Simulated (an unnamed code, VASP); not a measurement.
Given: the input of a run of the unnamed code on ZrH2.

Contents of input.yaml:

```yaml
crystal:
  lattice:
    - [0.0, 2.3600433428, 2.3600433428]
    - [2.3600433428, 0.0, 2.3600433428]
    - [2.3600433428, 2.3600433428, 0.0]
  atoms:
    - { symbol: Zr, position: [0.0, 0.0, 0.0] }
    - { symbol: H, position: [0.25, 0.25, 0.25] }
    - { symbol: H, position: [0.75, 0.75, 0.75] }
hamiltonian:
  xc: pbe
  pseudopotentials: { kind: paw }
kpoints:
  mp_grid: { grid: [10, 10, 10] }
scf:
  occupations: { method: fermi_dirac, width: 0.05 }
output:
  forces: true
  stress: true
  eigenvalues: true
```

Potentials or basis: unnamed-code PAW.

Run with:

```console
$ dft run input.yaml --threads 2 --pin off --max-ram 5120MiB --backend cpu --events-out ev --progress --plain --runs-dir out
```

Q: Translate it to VASP 6.6.1. Potentials there: VASP PAW PBE potentials, release 64 (Zr_sv, H).

A: As run (the cutoff follows the program's own potentials):

Contents of INCAR:

```
ALGO = Normal
EDIFF = 1E-7
ENCUT = 520
GGA = PE
ISIF = 2
ISMEAR = -1
LASPH = True
LCHARG = False
LREAL = False
LWAVE = False
NBANDS = 14
NELM = 60
PREC = Accurate
SIGMA = 0.05
```

Contents of KPOINTS:

```
k-points
0
Gamma
  10 10 10
```

Contents of POSCAR:

```
ZrH2
1.0
    0.0000000000      2.3600433428      2.3600433428
    2.3600433428      0.0000000000      2.3600433428
    2.3600433428      2.3600433428      0.0000000000
Zr H
1 2
Direct
    0.0000000000      0.0000000000      0.0000000000
    0.2500000000      0.2500000000      0.2500000000
    0.7500000000      0.7500000000      0.7500000000
```

Potentials or basis: VASP PAW PBE potentials, release 64 (Zr_sv, H).

Run with:

```sh
$ cat potpaw_PBE.64/Zr_sv/POTCAR potpaw_PBE.64/H/POTCAR > POTCAR
$ mpirun -np 1 vasp_std > vasp.out
```

Both were run:

|  | VASP | unnamed code | unnamed code less VASP |
| --- | --- | --- | --- |
| gap on the k mesh at the Fermi level (eV) | none | none | - |
| pressure (GPa) | 8.2 | 8.3 | +0.02 |

A gap of «none» marks a metal or a gap that the smearing closes. With one functional, cell and mesh, what is left measures potentials, basis and numerics.

How long it took:

|  | unnamed code | VASP |
| --- | --- | --- |
| wall time | 0.62 s | not given |
| run on | 2 threads | 1 core |
| processor | Arm Neoverse V1 | Intel Xeon Platinum 8488C (Sapphire Rapids) |
| launch command | `dft run input.yaml --threads 2 --pin off --max-ram 5120MiB --backend cpu --events-out ev --progress --plain --runs-dir out` | `mpirun -np 1 vasp_std > vasp.out` |

Each time is that of a single run on a shared host, so it is rough. A time includes anything else that the run computed. The unnamed code was a development build.
